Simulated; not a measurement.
# Ti3O4 (I4/mmm): notebook, part 2 of 2

The steps go on from the part before.

## 3. Relaxation of cell and atoms, PBEsol, target pressure 2 GPa, at which the enthalpy is minimised

input.yaml

```yaml
crystal:
  lattice:
    - [-2.06590889, 2.06590889, 4.08913398]
    - [2.06590889, -2.06590889, 4.08913398]
    - [2.06590889, 2.06590889, -4.08913398]
  atoms:
    - { symbol: Ti, position: [0.75, 0.25, 0.5] }
    - { symbol: Ti, position: [0.5, 0.5, 0.0] }
    - { symbol: Ti, position: [0.25, 0.75, 0.5] }
    - { symbol: O, position: [0.75588486, 0.75588486, 0.0] }
    - { symbol: O, position: [0.5, 0.0, 0.5] }
    - { symbol: O, position: [0.24411514, 0.24411514, 0.0] }
    - { symbol: O, position: [0.0, 0.5, 0.5] }
hamiltonian:
  xc: pbesol
  pseudopotentials: { kind: paw }
kpoints:
  mp_grid: { grid: [9, 9, 9] }
scf:
  occupations: { method: fermi_dirac, width: 0.05 }
output:
  forces: true
  stress: true
  eigenvalues: true
  write_density: true
  write_potential: true
  elf: true
  volumetric_format: npy
relax:
  f_tol: 0.01
  max_steps: 40
  cell: { stress_tol: 0.05, p_target: 2.0 }
```

Potentials or basis: built-in PAW.

Started as:

```
dft run input.yaml --threads 4 --pin off --max-ram 11264MiB --backend cpu --events-out ev --progress --plain --runs-dir out
```

What it wrote:

```text
Warning: RAYON_NUM_THREADS=4 ignored (pool sized by the plan → 4); use --threads N
Engine: dft, aarch64-unknown-linux-gnu
Pseudopotentials: kind: paw
Pseudopotential: Ti, paw, valence charge 12, recommended cutoff 420 eV (normal), Ti.paw
Pseudopotential: O, paw, valence charge 6, recommended cutoff 420 eV (normal), O.paw
Functional definition: PBEsol
  exchange = pbesol_x
  correlation = pbesol_c
Crystal: 7 atoms, lattice volume = 69.809 Å³
Basis set: ecut = 420 eV, 1361 PW (Γ), exchange–correlation on 72×72×72 points (8 copies of the dense FFT grid, shifted against one another)
[... 119 lines left out ...]
  max |Σ_I F_I| component: 1.73e-18 eV/Å
--- Stress (GPa, compression-positive) ---
        1.992795       0.000000      -0.000000
        0.000000       1.992795      -0.000000
       -0.000000      -0.000000       1.997601
  P = ⅓ Tr σ = 1.9944 GPa (19.944 kbar)
--- Band table (eV; the first three rows and the last of 75) ---
  k-point 0: bands = ["-42.7065", "-42.5756", "-42.4259", "-19.2991", "-19.2978", "-19.2978", "-19.1042", "-19.0594", "-19.0594", "-18.8256", "-18.8256", "-18.6565", "-6.4273", "-5.6374", "-5.1202", "-4.2659", "8.1491", "8.2516", "8.2571", "8.2571", "8.7195", "8.7195", "8.8582", "9.7441", "9.7441", "11.0293", "11.2993", "11.2993", "12.2969", "14.5722", "14.5722", "15.6786", "15.7762", "15.7762", "15.9765", "16.4263", "17.0464"]
  k-point 1: bands = ["-42.6981", "-42.5816", "-42.4278", "-19.3692", "-19.2458", "-19.2448", "-19.1860", "-19.0851", "-18.9925", "-18.8776", "-18.8121", "-18.6535", "-6.2910", "-5.5522", "-5.0517", "-4.2405", "7.8077", "8.0693", "8.1028", "8.2567", "8.3651", "8.7381", "9.1494", "9.2412", "9.4442", "10.8617", "10.8712", "11.1344", "12.8796", "14.6680", "14.6972", "15.8172", "15.8190", "15.9780", "16.5538", "16.6577", "17.0053"]
  k-point 2: bands = ["-42.6761", "-42.5968", "-42.4335", "-19.4631", "-19.2859", "-19.1907", "-19.1905", "-19.1091", "-18.9646", "-18.9250", "-18.7828", "-18.6525", "-5.9334", "-5.3334", "-4.8788", "-4.1752", "7.1087", "7.3254", "7.9549", "8.0504", "8.2533", "8.3042", "8.6621", "8.7859", "9.1211", "10.1861", "10.4633", "11.0214", "14.0525", "14.9558", "15.0382", "16.0850", "16.1743", "16.4456", "16.9391", "16.9764", "17.0937"]
  k-point 74: bands = ["-42.6782", "-42.5797", "-42.4507", "-19.3760", "-19.3671", "-19.2127", "-19.0448", "-18.9752", "-18.9193", "-18.8945", "-18.8884", "-18.7789", "-5.9442", "-5.8372", "-4.7912", "-4.7227", "7.6011", "7.8308", "7.9653", "8.1502", "9.3938", "9.5528", "9.7624", "9.7795", "10.0227", "10.2870", "10.6945", "10.8020", "12.6742", "12.9289", "12.9408", "15.2702", "16.3905", "16.7377", "16.7851", "16.9257", "17.4513"]
--- Relaxed structure (5 steps of the walk, 5 accepted, 2 SCFs on fresh bases) ---
  F+E_penalty+E_count = -9675.24517211 eV   max|allowed force component| = 3.649e-4 eV/Å   (the final SCF, on the basis selected at the relaxed cell)
  cell:  # Å, volume = 67.4635 Å³
    - [-2.044380581480732, 2.044380581480732, 4.035388826984896]
    - [2.044380581480732, -2.044380581480732, 4.035388826984896]
    - [2.044380581480732, 2.044380581480732, -4.035388826984896]
  atoms:
    - { symbol: Ti, position: [0.7500000000000002, 0.25000000000000006, 0.5000000000000001] }
    - { symbol: Ti, position: [0.5000000000000001, 0.5000000000000001, 5.279759321812398e-34] }
    - { symbol: Ti, position: [0.25000000000000006, 0.7500000000000002, 0.5000000000000001] }
    - { symbol: O, position: [0.7583160565562932, 0.7583160565562932, 5.6908287471474e-34] }
    - { symbol: O, position: [0.5000000000000001, -4.545295665977233e-20, 0.5000000000000001] }
    - { symbol: O, position: [0.2416839434437067, 0.2416839434437067, 4.567349497968592e-34] }
    - { symbol: O, position: [-4.545295665977263e-20, 0.5000000000000001, 0.5000000000000001] }
```

Wall time 24 s (4 threads of Arm Neoverse V2, shared host); peak memory 0.46 GiB.

Results:

```yaml
Free_energy: -9675.2452 eV
Relaxed_volume: 9.64 Å³/atom
Relaxed_cell: a = 4.964 Å, b = 4.964 Å, c = 4.964 Å, α = 131.36°, β = 131.36°, γ = 71.24°
Space_group_after_relaxing_to_0.05_Å: I4/mmm (No. 139)
Energy_change_on_relaxing_the_enthalpy_is_what_falls: -4.2 meV/atom
Ionic_steps: 7
Pressure_after_relaxing: 2.0 GPa
Band_gap_on_the_k_mesh: none (metal or under the smearing width)
```

The path:
```tsv
step	energy change (eV)	largest force (eV/Å)	volume (Å³)
1	0.0000	0.0103	69.81
2	-0.0392	0.0140	68.11
3	-0.0382	0.0062	67.50
4	-0.0385	0.0017	67.53
5	-0.0300	0.0009	67.53
6	-0.0296	0.0004	67.46
7	-0.0292	0.0004	67.46
```

Final structure:
```cif
data_structure
_symmetry_space_group_name_H-M 'P 1'
_symmetry_Int_Tables_number 1
_cell_length_a 4.9642
_cell_length_b 4.9642
_cell_length_c 4.9642
_cell_angle_alpha 131.361
_cell_angle_beta 131.361
_cell_angle_gamma 71.240
_cell_volume 67.46
loop_
_atom_site_label
_atom_site_type_symbol
_atom_site_fract_x
_atom_site_fract_y
_atom_site_fract_z
_atom_site_occupancy
Ti1 Ti 0.75000 0.25000 0.50000 1
Ti2 Ti 0.50000 0.50000 0.00000 1
Ti3 Ti 0.25000 0.75000 0.50000 1
O1 O 0.75832 0.75832 0.00000 1
O2 O 0.50000 0.00000 0.50000 1
O3 O 0.24168 0.24168 0.00000 1
O4 O 0.00000 0.50000 0.50000 1
```

Caveat: the plane-wave basis is chosen anew once the cell has moved, so the energies of steps on either side of that aren't comparable; the pressure holds a Pulay correction of +0.7 GPa for the finite cutoff; semilocal functionals often make such compounds metallic where correlation or magnetic order opens a gap, which also shifts bond lengths; the PAW data sets come from PBE, with cores solved anew for the run's functional, which leaves a small shift of forces and pressure.

## 4. Relaxation of cell and atoms, PBEsol, target pressure 5 GPa, at which the enthalpy is minimised

input.yaml, as its differences from that of step 3:

```diff
@@ -31,2 +31,2 @@
   max_steps: 40
-  cell: { stress_tol: 0.05, p_target: 2.0 }
+  cell: { stress_tol: 0.05, p_target: 5.0 }
```

Started as:

```
dft run input.yaml --threads 4 --pin off --max-ram 11264MiB --backend cpu --events-out ev --progress --plain --runs-dir out
```

Wall time 24 s (4 threads of Arm Neoverse V2, shared host); peak memory 0.46 GiB.

The run converged. Its results:

| Property | Result |
| --- | --- |
| Free energy | -9675.2277 eV |
| Relaxed volume | 9.52 Å³/atom |
| Relaxed cell | a = 4.944 Å, b = 4.944 Å, c = 4.944 Å, α = 131.34°, β = 131.34°, γ = 71.27° |
| Space group after relaxing (to 0.05 Å) | I4/mmm (No. 139) |
| Energy change on relaxing (the enthalpy is what falls) | -1.7 meV/atom |
| Ionic steps | 7 |
| Pressure after relaxing | 5.0 GPa |
| Band gap on the k mesh | none (metal or under the smearing width) |

Step by step:
```tsv
step	energy change (eV)	largest force (eV/Å)	volume (Å³)
1	0.0000	0.0103	69.81
2	-0.0379	0.0222	67.46
3	-0.0236	0.0092	66.69
4	-0.0249	0.0026	66.74
5	-0.0141	0.0016	66.74
6	-0.0121	0.0005	66.66
7	-0.0118	0.0005	66.66
```

Final structure:
```cif
data_structure
_symmetry_space_group_name_H-M 'P 1'
_symmetry_Int_Tables_number 1
_cell_length_a 4.9436
_cell_length_b 4.9436
_cell_length_c 4.9436
_cell_angle_alpha 131.344
_cell_angle_beta 131.344
_cell_angle_gamma 71.267
_cell_volume 66.66
loop_
_atom_site_label
_atom_site_type_symbol
_atom_site_fract_x
_atom_site_fract_y
_atom_site_fract_z
_atom_site_occupancy
Ti1 Ti 0.75000 0.25000 0.50000 1
Ti2 Ti 0.50000 0.50000 0.00000 1
Ti3 Ti 0.25000 0.75000 0.50000 1
O1 O 0.75916 0.75916 0.00000 1
O2 O 0.50000 0.00000 0.50000 1
O3 O 0.24084 0.24084 0.00000 1
O4 O 0.00000 0.50000 0.50000 1
```

Levels at points of the mesh, in eV from the Fermi level:
| k point | band 27 | band 28 | band 29 | band 30 | band 31 | band 32 | band 33 | band 34 | band 35 | band 36 |
| --- | --- | --- | --- | --- | --- | --- | --- | --- | --- | --- |
| (0.00, 0.00, 0.00) | -4.02 | -4.02 | -3.04 | -0.74 | -0.74 | 0.40 | 0.51 | 0.51 | 0.71 | 1.16 |

Caveat: the plane-wave basis is chosen anew once the cell has moved, so the energies of steps on either side of that aren't comparable; the pressure holds a Pulay correction of +0.7 GPa for the finite cutoff; semilocal functionals often make such compounds metallic where correlation or magnetic order opens a gap, which also shifts bond lengths; the PAW data sets come from PBE, with cores solved anew for the run's functional, which leaves a small shift of forces and pressure.

## 5. The runs side by side

| cell | target pressure (GPa) | gap on the mesh (eV) | pressure (GPa) |
| --- | --- | --- | --- |
| relaxed | 0 | none | 0.0 |
| relaxed to 2 GPa | 2 | none | 2.0 |
| relaxed to 5 GPa | 5 | none | 5.0 |

Alike in all rows: task relaxation of cell and atoms; level PBEsol; potentials or basis built-in PAW; no spin polarisation; k mesh 9 × 9 × 9; cutoff (eV) 420; smearing fermi-dirac 0.05 eV.

Caveats: the plane-wave basis is chosen anew once the cell has moved, so the energies of steps on either side of that aren't comparable; semilocal functionals often make such compounds metallic where correlation or magnetic order opens a gap, which also shifts bond lengths; the PAW data sets come from PBE, with cores solved anew for the run's functional, which leaves a small shift of forces and pressure.

Total energies depend on the potentials used, so only differences within one code and one set of settings carry meaning.
